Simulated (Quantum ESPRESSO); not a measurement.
# SnAs under changes of volume

One of the cells (22.918 Å³/atom); the others are scaled copies at fixed shape and fractional positions:

```
Sn As
1.0
     0.00000    2.84050    2.84050
     2.84050    0.00000    2.84050
     2.84050    2.84050    0.00000
Sn As
1 1
Cartesian
  0.0000 0.0000 0.0000
  2.8405 2.8405 2.8405
```

```yaml
Program: Quantum ESPRESSO 7.5
Functional: r2SCAN
Potentials_or_basis: SG15 PBE 1.2
Cutoff: 952 eV
Density_cutoff: 3810 eV
k_mesh: 6 × 6 × 6
Occupations: fermi-dirac, width 0.05 eV
Spin: no spin polarisation
```

```tsv
volume (Å³/atom)	energy over the lowest point (meV/atom)	pressure (GPa)
21.543	49.63	8.3
22.002	29.16	6.1
22.460	14.57	4.2
22.918	5.22	2.5
23.377	?	?
23.835	0.00	-0.4
24.294	3.16	-1.7
```

**Question.** What does the run at 23.377 Å³/atom give?

**Answer.** Energy over the lowest point 0.54 meV/atom; pressure 0.9 GPa.

Worked out: A Birch-Murnaghan fit of order 3 (a polynomial in V^(-2/3)) to the other rows has its minimum at 23.67 Å³/atom with B0 = V·E''(V) = 70 GPa and B' = 4.9. It gives 0.53 meV/atom at 23.377 Å³/atom, against the run's 0.54, and -dE/dV = 0.9 GPa, against 0.9.

Energies are extrapolated to zero smearing.

Caveats: the potentials were made for another functional, which shifts forces and pressure.

Cost: 6 timed runs behind this (r2SCAN single point; inputs of 2 atoms) needed 2.7 to 2.9 min of wall time each (median 2.8 min), on 2 MPI ranks of Arm Neoverse V2. Launch command: `OMP_NUM_THREADS=1 mpirun -n 2 pw.x -nk 2 -in pw.in > pw.out`. The hosts were shared with other jobs, which can slow a run.
